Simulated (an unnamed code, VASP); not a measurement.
**Li4HN: VASP beside the unnamed code**

```
N Li H
1.0
    -2.43825    2.43825    4.93845
     2.43825   -2.43825    4.93845
     2.43825    2.43825   -4.93845
N Li H
2 8 2
Direct
  0.00000 0.00000 0.00000
  0.75000 0.25000 0.50000
  0.78710 0.29870 0.89960
  0.63750 0.03710 0.98840
  0.39910 0.88750 0.10040
  0.04870 0.64910 0.01160
  0.96290 0.95130 0.60040
  0.11250 0.21290 0.51160
  0.35090 0.36250 0.39960
  0.70130 0.60090 0.48840
  0.50000 0.50000 0.00000
  0.25000 0.75000 0.50000
```

Alike in both runs: task single point; functional PBE; k mesh 8 × 8 × 8; occupations fermi-dirac, width 0.05 eV; no spin polarisation.

|  | VASP | unnamed code |
| --- | --- | --- |
| version | VASP 6.6.1 | unnamed code |
| potentials or method | VASP PAW PBE potentials, release 64 (N, Li_sv, H) | unnamed-code PAW |
| plane-wave cutoff (eV) | 520 | 420 |
| valence electrons in the cell | 36 | 36 |

The unnamed code gave:

* gap on the k mesh at the Fermi level (eV): 2.07
* least direct gap on the mesh (eV): 2.44
* rms of the force components (eV/Å): 0.028

Problem. Which values does VASP return?

Solution. gap on the k mesh at the Fermi level (eV): 2.07; least direct gap on the mesh (eV): 2.44; rms of the force components (eV/Å): 0.036.

Atom by atom the forces differ by 0.009 eV/Å (rms over components).

 A k mesh can miss the band edges.

How long it took:

|  | VASP | unnamed code |
| --- | --- | --- |
| wall time | not given | 2.9 s |
| run on | 1 core | 4 threads |
| processor | Intel Xeon 6975P-C (Granite Rapids) | Arm Neoverse V2 |
| launch command | `mpirun -np 1 vasp_std > vasp.out` | `dft run input.yaml --threads 4 --pin off --max-ram 10240MiB --backend cpu --events-out ev --progress --plain --runs-dir out` |

Each run was timed once on a shared host, so it is rough. A run may also have computed things that aren't shown. The unnamed code was a development build. These times show the scale of the cost.
